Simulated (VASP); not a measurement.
Wanted: the native input for a VASP 6.6.1 run.

```yaml
Task: band structure
Functional: AM05
Potentials_or_basis: VASP PAW PBE potentials, release 64 (Ta_pv, S)
Cutoff: 520 eV
k_mesh: 9 × 9 × 3
Occupations: fermi-dirac, width 0.05 eV
Spin: no spin polarisation
Further_INCAR_settings: ALGO = Normal; EDIFF = 1e-06; NBANDS = 32
```

TaS2:

```xyz
6
Lattice="3.3385 0.0000 0.0000 -1.6693 2.8912 0.0000 0.0000 0.0000 12.5511" Properties=species:S:1:pos:R:3 pbc="T T T"
Ta    0.0000    0.0000    9.4133
Ta    0.0000    0.0000    3.1378
S     0.0000    1.9275    4.6874
S     1.6693    0.9637   10.9630
S     1.6693    0.9637    7.8637
S     0.0000    1.9275    1.5881
```

The cell is a database's computed one.

These files were run (other wordings do the same):

POSCAR

```
TaS2
1.0
    3.3385202152      0.0000000000      0.0000000000
   -1.6692601076      2.8912433174      0.0000000000
    0.0000000000      0.0000000000     12.5510734900
Ta S
2 4
Direct
    0.0000000000      0.0000000000      0.7500000000
    0.0000000000      0.0000000000      0.2500000000
    0.3333333333      0.6666666667      0.3734672200
    0.6666666667      0.3333333333      0.8734672200
    0.6666666667      0.3333333333      0.6265327800
    0.3333333333      0.6666666667      0.1265327800
```

INCAR.step1

```
SYSTEM = TaS2
PREC = Accurate ; ENCUT = 520
EDIFF = 1E-6 ; ISMEAR = -1
SIGMA = 0.05 ; LREAL = .FALSE.
LASPH = .TRUE. ; NELM = 80
ALGO = Normal ; ISIF = 2
LWAVE = .FALSE. ; LCHARG = .TRUE.
LMAXMIX = 4 ; GGA = AM
NBANDS = 32
```

KPOINTS.step1

```
regular mesh
0
G
  9 9 3
  0 0 0
```

INCAR.step2

```
SYSTEM = TaS2
PREC = Accurate ; ENCUT = 520
EDIFF = 1E-6 ; ISMEAR = 0
SIGMA = 0.05 ; LREAL = .FALSE.
LASPH = .TRUE. ; NELM = 80
ALGO = Normal ; ISIF = 2
LWAVE = .FALSE. ; LCHARG = .FALSE.
LMAXMIX = 4 ; GGA = AM
NBANDS = 32 ; ICHARG = 11
```

KPOINTS.step2

```
path GMKGALHA,LM,KH
10
line-mode
reciprocal
 0.0000000000  0.0000000000  0.0000000000  G
 0.5000000000  0.0000000000  0.0000000000  M

 0.5000000000  0.0000000000  0.0000000000  M
 0.3333333333  0.3333333333  0.0000000000  K

 0.3333333333  0.3333333333  0.0000000000  K
 0.0000000000  0.0000000000  0.0000000000  G

 0.0000000000  0.0000000000  0.0000000000  G
 0.0000000000  0.0000000000  0.5000000000  A

 0.0000000000  0.0000000000  0.5000000000  A
 0.5000000000  0.0000000000  0.5000000000  L

 0.5000000000  0.0000000000  0.5000000000  L
 0.3333333333  0.3333333333  0.5000000000  H

 0.3333333333  0.3333333333  0.5000000000  H
 0.0000000000  0.0000000000  0.5000000000  A

 0.5000000000  0.0000000000  0.5000000000  L
 0.5000000000  0.0000000000  0.0000000000  M

 0.3333333333  0.3333333333  0.0000000000  K
 0.3333333333  0.3333333333  0.5000000000  H
```

Potentials or basis: VASP PAW PBE potentials, release 64 (Ta_pv, S).

Launch:

```sh
$ cat potpaw_PBE.64/Ta_pv/POTCAR potpaw_PBE.64/S/POTCAR > POTCAR
$ cp INCAR.step1 INCAR
$ cp KPOINTS.step1 KPOINTS
$ mpirun -np 1 vasp_std > vasp.out
$ cp INCAR.step2 INCAR
$ cp KPOINTS.step2 KPOINTS
$ mpirun -np 1 vasp_std > vasp.out
```

Results of the run:

| Quantity | Value |
| --- | --- |
| Band gap along the path | none (metal or under the smearing width) |

Caveat: the log is that of the step along the path at fixed density, whose energy, stress, charges and moments have no meaning; spin-orbit coupling is left out, which moves the levels of the heavy elements.

Run time: 5.1 min on 1 thread of AMD EPYC 7R43 64-Core Processor (Zen 3), on a shared host, peak memory 0.39 GiB.
